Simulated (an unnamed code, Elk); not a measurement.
## TiSi$_{2}$: Kohn–Sham core eigenvalues

```
Ti Si
1.0
     0.00000    4.11800    4.26150
     2.38650    0.00000    4.26150
     2.38650    4.11800    0.00000
Ti Si
2 4
Direct
  0.75000 0.75000 0.75000
  0.50000 0.50000 0.50000
  0.08300 0.41700 0.08300
  0.41700 0.08300 0.41700
  0.16700 0.83300 0.16700
  0.83300 0.16700 0.83300
```

Atom numbers follow the list: Ti1, Ti2, Si3, Si4, Si5, Si6.

The cell is COD entry 1010453, as deposited and not checked against the literature; nothing was relaxed. It is an old determination, and later ones may differ.

These are results of DFT, PBE, all-electron APW+lo, Dirac cores, scalar-relativistic bands (Elk 11.2.3 with local patches), not measurements.

The runs use a Γ-centred 7×7×7 k mesh, Fermi–Dirac smearing of 0.0272 eV, R·Kmax = 7.5 on the mean sphere radius, lmax = 10, no spin polarisation; local orbitals for empty d or f shells were added to the species files; the unnamed code's LAPW agrees with Elk's plain run of this crystal in finding no gap (where the two part, Elk's levels and gaps are left out).

Levels are Kohn–Sham eigenvalues in eV below the Fermi level. Cores are solved by the Dirac equation on point nuclei, without Breit or QED terms; the bands are scalar-relativistic. These are initial-state values: measured binding energies are usually larger (except deep s levels of the heaviest atoms), while splittings and shifts carry over better.

Ti1 (sphere radius 2.30 bohr, 20.31 e inside): 1s 4861.7, 2s 530.50, 2p1/2 441.66, 2p3/2 435.89
Si3 (sphere radius 2.11 bohr, 12.04 e inside): 1s 1780.16, 2s 133.97, 2p1/2 90.45, 2p3/2 89.80

**Question.** What are the spin–orbit splittings of the core shells of Ti1?

**Answer.** 2p 5.8 eV.

Shifts from these values (positive: deeper below the Fermi level) under changes of the run:

```json
{"change": "volume scaled by 0.94", "Ti1 1s (eV)": "-0.32", "Ti1 2p3/2 (eV)": "-0.30", "Si3 1s (eV)": "-0.17", "Si3 2p3/2 (eV)": "?"}
{"change": "volume scaled by 0.98", "Ti1 1s (eV)": "-0.10", "Ti1 2p3/2 (eV)": "-0.10", "Si3 1s (eV)": "-0.05", "Si3 2p3/2 (eV)": "-0.04"}
{"change": "volume scaled by 1.01", "Ti1 1s (eV)": "+0.05", "Ti1 2p3/2 (eV)": "+0.05", "Si3 1s (eV)": "+0.03", "Si3 2p3/2 (eV)": "+0.02"}
{"change": "volume scaled by 1.04", "Ti1 1s (eV)": "+0.19", "Ti1 2p3/2 (eV)": "+0.18", "Si3 1s (eV)": "+0.10", "Si3 2p3/2 (eV)": "+0.08"}
{"change": "volume scaled by 0.96", "Ti1 1s (eV)": "-0.21", "Ti1 2p3/2 (eV)": "-0.20", "Si3 1s (eV)": "-0.11", "Si3 2p3/2 (eV)": "-0.08"}
{"change": "volume scaled by 0.99", "Ti1 1s (eV)": "-0.05", "Ti1 2p3/2 (eV)": "-0.05", "Si3 1s (eV)": "-0.03", "Si3 2p3/2 (eV)": "-0.02"}
{"change": "volume scaled by 1.02", "Ti1 1s (eV)": "+0.10", "Ti1 2p3/2 (eV)": "+0.09", "Si3 1s (eV)": "+0.05", "Si3 2p3/2 (eV)": "+0.04"}
{"change": "volume scaled by 1.06", "Ti1 1s (eV)": "+0.28", "Ti1 2p3/2 (eV)": "+0.27", "Si3 1s (eV)": "?", "Si3 2p3/2 (eV)": "+0.11"}
```

**Question.** Fill in "Si3 2p3/2 (eV)" for the row "volume scaled by 0.94".

**Answer.** -0.13.

**Question.** Give the missing entry: row "volume scaled by 1.06", column "Si3 1s (eV)".

**Answer.** +0.15.

Wall time of the runs with 6 atoms in the input: unnamed code, 32 s. They ran on 2 threads of various Arm Neoverse and Intel Xeon processors. Each time covers all that its run computed. The hosts were shared, and the unnamed code was a development build.
